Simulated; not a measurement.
# How the vibrations of Au change with volume

Computed with an electronic-structure code, DFT PBEsol, scalar-relativistic, plane waves, PAW. Settings: 420 eV plane-wave cutoff, Γ-centred 20×20×20 mesh, Fermi-Dirac smearing of 0.15 eV. No spin polarisation. Phonons by linear response, acoustic sum rule imposed.

The cell, relaxed at this level:
```
Au
1.0
    -1.62174    1.62174    1.62174
     1.62174   -1.62174    1.62174
     1.62174    1.62174   -1.62174
Au
1
Direct
  0.00000 0.00000 0.00000
```

In a metal, frequencies depend on the k mesh and the smearing, soft modes most. Some empty bands missed the eigensolver's threshold. Spin–orbit coupling is left out, which matters for heavy elements.

Cells at 0.98 and 1.02 times the equilibrium volume were relaxed in shape and atoms as far as symmetry leaves them free; γ = −d ln ν / d ln V, modes matched by rank. Linear response on a 2×2×2 q mesh; q in fractions of the reciprocal vectors.

(1) Give the frequencies (cm⁻¹) at the three volumes and the mode Grüneisen parameters.

(2) What pressures hold the two strained cells, and what bulk modulus follows?

Results:

(1)
| q | 0.98 V | V | 1.02 V | γ | degeneracy |
| --- | --- | --- | --- | --- | --- |
| 0.00 0.00 -0.50 | 12 | 10 | 6 | 17.33 | 1 |
| 0.00 0.00 -0.50 | 98 | 92 | 87 | 2.79 | 1 |
| 0.00 0.00 -0.50 | 163 | 154 | 145 | 2.89 | 1 |
| -0.50 -0.50 -0.50 | 147 | 139 | 131 | 2.80 | 3 |

(2) 3.69 GPa at 0.98 V and -3.22 GPa at 1.02 V, so B = −dP/d ln V ≈ 173 GPa.

This bcc form isn't the element's structure at ambient conditions.

Cost: 6 runs of about 1.9 core-minutes in all, on AMD EPYC 9R45 (Zen 5) (shared hosts).